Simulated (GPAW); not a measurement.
Runs of GPAW 26.7.0 on ScF3. The structure is cubic, space group Pm-3m (No. 221). The conventional cell has a = 4.012 Å, b = 4.012 Å, c = 4.012 Å, α = 90.00°, β = 90.00°, γ = 90.00°. Sc (site symmetry m-3m) is surrounded by 6 F at 2.01 Å. F (site symmetry 4/mmm) has 2 Sc at 2.01 Å as nearest neighbours. 

| task | level | potentials or basis | cutoff (eV) | band path | band points | data set | grid spacing | gap on the mesh (eV) | pressure (GPa) | V0 of scaled cells (Å³/atom) | B0 (GPa) |
| --- | --- | --- | --- | --- | --- | --- | --- | --- | --- | --- | --- |
| band structure | BP86 | PAW data sets generated in the run's folder for this functional, pw | 800 | GXMGRX,MR | 80 | - | - | 6.33 | 1.8 | - | - |
| band structure | r4SCAN | GPAW PAW data sets (gpaw-data 1.2.1), pw | 800 | GXMGRX,MR | 80 | - | - | 7.14 | -1.0 | - | - |
| equation of state | revPBE+D3 | the program's PAW data sets (release 1.2.1) made for this functional, pw | 800 | - | - | - | - | - | - | 16.92 | 89 |
| band structure | optPBE-vdW | GPAW PAW data sets (gpaw-data 1.2.1), pw | 800 | GXMGRX,MR | 60 | - | - | 6.35 | - | - | - |
| band structure | TASK | GPAW PAW data sets (gpaw-data 1.2.1), pw | 800 | GXMGRX,MR | 60 | - | - | (a) | 9.9 | - | - |
| band structure | rSCAN | GPAW PAW data sets (gpaw-data 1.2.1), pw | 800 | GXMGRX,MR | 100 | - | - | 7.02 | -0.9 | - | - |
| equation of state | PBE | GPAW PAW data sets (gpaw-data 1.2.1), newer versions, pw | 800 | - | - | F v2 | - | - | - | 16.75 | 91 |
| band structure | PBE | JTH PAW 2.0, PBE, pw | 800 | GXMGRX,MR | 80 | F jth, Sc jth | - | 6.34 | (b) | - | - |
| band structure | PBE | GPAW PAW data sets (gpaw-data 1.2.1), fd | - | GXMGRX,MR | 100 | - | 0.16 Å | 6.33 | - | - | - |
| band structure | RPBE | the program's PAW data sets (release 1.2.1) made for this functional, pw | 800 | GXMGRX,MR | 100 | - | - | 6.38 | 5.5 | - | - |
| band structure | r2SCAN | GPAW PAW data sets (gpaw-data 1.2.1), pw | 800 | GXMGRX,MR | 60 | - | - | 7.06 | -0.2 | - | - |

Alike in all rows: no spin polarisation; cell as given; k mesh 6 × 6 × 6; smearing fermi-dirac 0.05 eV.

Problem. Estimate the missing entries.

Solution. (a) 7.93; (b) 3.3.

Caveats: the PAW data sets were made with another functional, which shifts forces and pressure a little (some runs); the program truncates these outside data sets (some runs).

Time and hardware: 11 timed runs behind this (inputs of 4 atoms) took 84 s to 7.7 min of wall time each (median 2.7 min), on one thread of various AMD EPYC and Intel Xeon processors. Of these: optPBE-vdW band structure, 85 s; RPBE band structure, 96 s; r4SCAN band structure, 2.7 min; rSCAN band structure, 2.9 min; PBE equation of state, 3.1 min; PBE band structure (2 runs), 84 s to 7.7 min each. The times give a sense of scale, and aren't a controlled comparison. The hosts were shared with other jobs.
